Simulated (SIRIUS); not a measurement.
**BP under changes of volume**

One of the cells (11.876 Å³/atom); the others are scaled copies at fixed shape and fractional positions:

```
P B
1.0
     3.20943    0.00000    0.00000
    -1.60472    2.77945    0.00000
     0.00000    0.00000    5.32511
P B
2 2
Direct
  0.33333 0.66667 0.37459
  0.66667 0.33333 0.87459
  0.33333 0.66667 0.00041
  0.66667 0.33333 0.50041
```

Measurements of this composition are mostly on another form, of space group No. 216.

```yaml
Program: SIRIUS 7.12.0
Functional: PBEsol
Potentials_or_basis: all-electron FP-LAPW
Cutoff: 242 eV
Basis: apw+lo standard
k_mesh: 10 × 10 × 5
Occupations: fermi-dirac, width 0.05 eV
Spin: no spin polarisation
```

```tsv
volume (Å³/atom)	energy over the lowest point (meV/atom)	gap on the mesh (eV)
10.944	16.96	0.75
11.177	?	?
11.410	0.00	0.93
11.876	4.16	1.09
12.108	12.98	1.12
12.341	25.72	1.15
```

Q: What does the run at 11.177 Å³/atom give?

A: Energy over the lowest point 5.58 meV/atom; gap on the mesh 0.84 eV.

Worked out: A Birch-Murnaghan fit of order 3 (a polynomial in V^(-2/3)) to the other rows has its minimum at 11.54 Å³/atom with B0 = V·E''(V) = 170 GPa and B' = 3.8 at fixed shape and positions, which overstates the stiffness. It gives 5.57 meV/atom at 11.177 Å³/atom, against the run's 5.58. A parabola through the other rows of the gap, of slope 4.7 eV per unit of ln V there, gives 0.85 eV, against the run's 0.84.

Energies are extrapolated to zero smearing.

Caveats: an odd mesh through Γ misses points on the zone boundary, where band edges often lie.

Timing: 6 timed runs behind this (PBEsol equation of state; inputs of 4 atoms) took 58 to 73 s of wall time each (median 65 s), on one thread of Intel Xeon 6975P-C (Granite Rapids). The hosts were shared, so the times are rough.
